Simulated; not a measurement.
# Could NbRu exist in this structure?

Plane-wave DFT with scalar-relativistic PAW potentials. The crystal relaxes under PBE to Pm-3m with a = 3.173 Å, 15.98 Å³/atom. No spin polarisation.

```
CELL_PARAMETERS angstrom
3.17332 0.00000 0.00000
0.00000 3.17332 0.00000
0.00000 0.00000 3.17332
ATOMIC_POSITIONS crystal
Nb 0.00000 0.00000 0.00000
Ru 0.50000 0.50000 0.50000
```

Question: Test it against the elements, against displacements at the zone centre and against strain.

Answer:
- Energy over the elements: -0.163 eV/atom (PBE, standard states in the same functional, gases uncorrected)
- Optical modes at Γ: all 3 real, at 138 cm⁻¹ (PBEsol, no gap at this level, so no LO-TO term)
- Least eigenvalue of the elastic tensor: -76 GPa (PBEsol, smearing 0.15 eV on a cell relaxed with it; where the run has no gap this value hangs on mesh and smearing)

It fails: a homogeneous strain lowers the energy. As a saddle point it would distort to lower symmetry at 0 K, though thermal motion sometimes holds such a structure on average at high temperature. The modes and the tensor belong to cells relaxed at their own level (15.51 Å³/atom for the tensor), not to the cell shown; modes and shear constants soften as a cell grows, so the larger cell shown may fail a test that the smaller one passes.

Cost: 7 timed runs behind this took 1 s to 1.7 min of wall time each (median 5.1 s), on 1 to 4 threads of Arm Neoverse V1 (where recorded). Among them: PBE cell relaxation (2 atoms), 22 s on one thread; PBEsol phonon run, 48 s on one thread; PBEsol elastic-constant run (2 atoms), 1.7 min on one thread. This isn't a like-for-like benchmark. Some hosts were shared, and the program was a development build.
